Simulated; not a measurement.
The system is YC2.

```xyz
3
Lattice="-1.8385 1.8385 3.0941 1.8385 -1.8385 3.0941 1.8385 1.8385 -3.0941" Properties=species:S:1:pos:R:3 pbc="T T T"
Y     0.0000    0.0000    0.0000
C     0.0000    0.0000    3.7432
C     0.0000    0.0000    2.4450
```

Base run:

| Item | Value |
| --- | --- |
| Program | unnamed code |
| Functional | PBEsol |
| Potentials or basis | built-in PAW |
| Cutoff | 420 eV (not typed: the program's choice for these potentials) |
| k mesh | 10 × 10 × 10 |
| Occupations | fermi-dirac, width 0.05 eV |
| Spin | no spin polarisation |
| Hubbard terms | Y d U = 4 eV |

Its results: band gap on the k mesh none (metal or under the smearing width); pressure 1.0 GPa; largest force 0.402 eV/Å.

**Question.** After a change of settings the same cell gave: band gap on the k mesh none (metal or under the smearing width); pressure 3.5 GPa; largest force 0.450 eV/Å. Which change was it?
A. hubbard terms from Y d U = 4 eV to none; hubbard projectors from ortho-atomic (the default) to none
B. hubbard terms from Y d U = 4 eV to Y d U = 6 eV
C. hubbard terms from Y d U = 4 eV to Y d U = 8 eV

**Answer.** B.

Caveats: U without spin polarisation on a metal has little footing; the PAW data sets come from PBE, with cores solved anew for the run's functional, which leaves a small shift of forces and pressure; the U is typed as a test and isn't derived for this compound.

Timing: 8 timed runs behind this (inputs of 3 atoms) took 5.3 to 6.8 s of wall time each (median 6.7 s), on 2 threads of Arm Neoverse V2. Launch command: `dft run input.yaml --threads 2 --pin off --max-ram 5632MiB --backend cpu --events-out ev --progress --plain --runs-dir out`. The hosts were shared, so the times are rough. The program was a development build.
